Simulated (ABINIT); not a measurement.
Write the native input for ABINIT 10.8.3 (patched build) that does the following.

| Quantity | Value |
| --- | --- |
| Task | single point |
| Functional | PBE |
| Potentials or basis | PseudoDojo NC SR PBE v0.4.1 standard |
| Cutoff | 1143 eV |
| k mesh | 7 × 7 × 7 |
| Occupations | fermi-dirac, width 0.05 eV |
| Spin | no spin polarisation |

Crystal: In2Pt (Damiaoite).

```
CELL_PARAMETERS angstrom
0.00000 3.18200 3.18200
3.18200 0.00000 3.18200
3.18200 3.18200 0.00000
ATOMIC_POSITIONS crystal
Pt 0.00000 0.00000 0.00000
In 0.75000 0.75000 0.75000
In 0.25000 0.25000 0.25000
```

The input as run:

run.abi

```
# Pseudopotentials
pp_dirpath "./"
pseudos "Pt.upf, In.upf"

# Structure
acell 8.5038196331 8.5038196331 8.5038196331
rprim
     0.0000000000     0.7071067812     0.7071067812
     0.7071067812     0.0000000000     0.7071067812
     0.7071067812     0.7071067812     0.0000000000
ntypat 2
znucl 78 49
natom 3
typat 1 2 2
xred
     0.0000000000     0.0000000000     0.0000000000
     0.7500000000     0.7500000000     0.7500000000
     0.2500000000     0.2500000000     0.2500000000

# Plane-wave basis
ecut 1142.878222 eV

# k points
kptopt 1
ngkpt 7 7 7
nshiftk 1
shiftk 0.0 0.0 0.0

# Exchange and correlation
ixc 11

# Bands and occupations
nband 27
occopt 3
tsmear 0.05 eV

# SCF cycle
nstep 100
tolvrs 1.0e-10

# Output
iomode 3
prtwf 0
prtden 0
prteig 0
prtebands 0
```

Potentials or basis: PseudoDojo NC SR PBE v0.4.1 standard.

Command:

```bash
$ abinit run.abi > log 2>&1
```

It gave:

- Pressure: 5.7 GPa
- Band gap on the k mesh: none (metal or under the smearing width)
- Valence electrons inside the program's atomic spheres: Pt 14.59; In 9.90

Wall time 2.6 min on 1 thread of Arm Neoverse V1, on a shared host, peak memory 0.13 GiB.
